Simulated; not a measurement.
Al3Ni2, before and after

A trial structure of Al3Ni2 was built thus: random cell by space group and Wyckoff sites (P4mm, No. 99). Lengths were set from tabulated atomic sizes, so they are only a guess.

start.cif

```cif
data_structure
_symmetry_space_group_name_H-M 'P4mm'
_symmetry_Int_Tables_number 99
_cell_length_a 3.5673
_cell_length_b 3.5673
_cell_length_c 5.5303
_cell_angle_alpha 90.000
_cell_angle_beta 90.000
_cell_angle_gamma 90.000
_cell_volume 70.38
loop_
_atom_site_label
_atom_site_type_symbol
_atom_site_symmetry_multiplicity
_atom_site_Wyckoff_symbol
_atom_site_fract_x
_atom_site_fract_y
_atom_site_fract_z
_atom_site_occupancy
Al1 Al 2 c 0.50000 0.00000 0.46271 1
Al2 Al 1 b 0.50000 0.50000 0.59794 1
Ni1 Ni 1 a 0.00000 0.00000 0.32225 1
Ni2 Ni 1 a 0.00000 0.00000 0.89448 1
```

Method: DFT PBE, scalar-relativistic, plane waves, PAW. Cutoff 420 eV, Gaussian smearing, Γ-centred meshes. Cell and atoms relax first on a coarse mesh and then on a finer one. In between, the cell is made exact in the group found at 0.06 Å. In metals the finer mesh still leaves noise of several meV/atom or more. The steps can't lower the symmetry of their start. Collinear spin, starting moments Ni 2.0 (×2) μB; they died out on the coarse mesh, so the last step has no spin.

end.cif

```cif
data_structure
_symmetry_space_group_name_H-M 'P4/mmm'
_symmetry_Int_Tables_number 123
_cell_length_a 3.8757
_cell_length_b 3.8757
_cell_length_c 4.8967
_cell_angle_alpha 90.000
_cell_angle_beta 90.000
_cell_angle_gamma 90.000
_cell_volume 73.56
loop_
_atom_site_label
_atom_site_type_symbol
_atom_site_symmetry_multiplicity
_atom_site_Wyckoff_symbol
_atom_site_fract_x
_atom_site_fract_y
_atom_site_fract_z
_atom_site_occupancy
Al1 Al 2 f 0.50000 0.00000 0.00000 1
Al2 Al 1 d 0.50000 0.50000 0.50000 1
Ni1 Ni 2 g 0.00000 0.00000 0.72906 1
```

The symmetry goes from P4mm (No. 99) to P4/mmm (No. 123). The volume per atom grows by 4.5 %, from 14.1 to 14.7 Å³. The shortest distance goes from 1.93 Å (Al–Al) to 2.24 Å (Ni–Ni). The energy falls by about 3.3 eV/atom (the start's value is from the coarse mesh). The end is written in a standard setting, so origin, axes and order of atoms can differ from the start's.

```json
{"Volume per atom": "14.71 Å³", "Density": "4.48 g/cm³", "Energy over the elements": "−0.18 eV/atom", "Gap on the 10×10×8 mesh of the 5-atom cell": "0 eV (a metal)"}
```

Energies over the elements count from the elements' standard structures at the same level, with no fitted energy shifts.

The last run used Gaussian smearing of 0.10 eV. Trial moments died out on the coarse mesh, so the last step has no spin; another magnetic start might hold. Symmetry constrained the relaxation, so the result can be a saddle point. In all, the 3 runs took 6.8 min on 1 thread of Arm Neoverse V1, with other jobs on the host. Another cell of Al3Ni2 relaxed alike, in P-3m1 (a Materials Project cell), lies 0.43 eV/atom lower, so this cell isn't the stable form at this level.
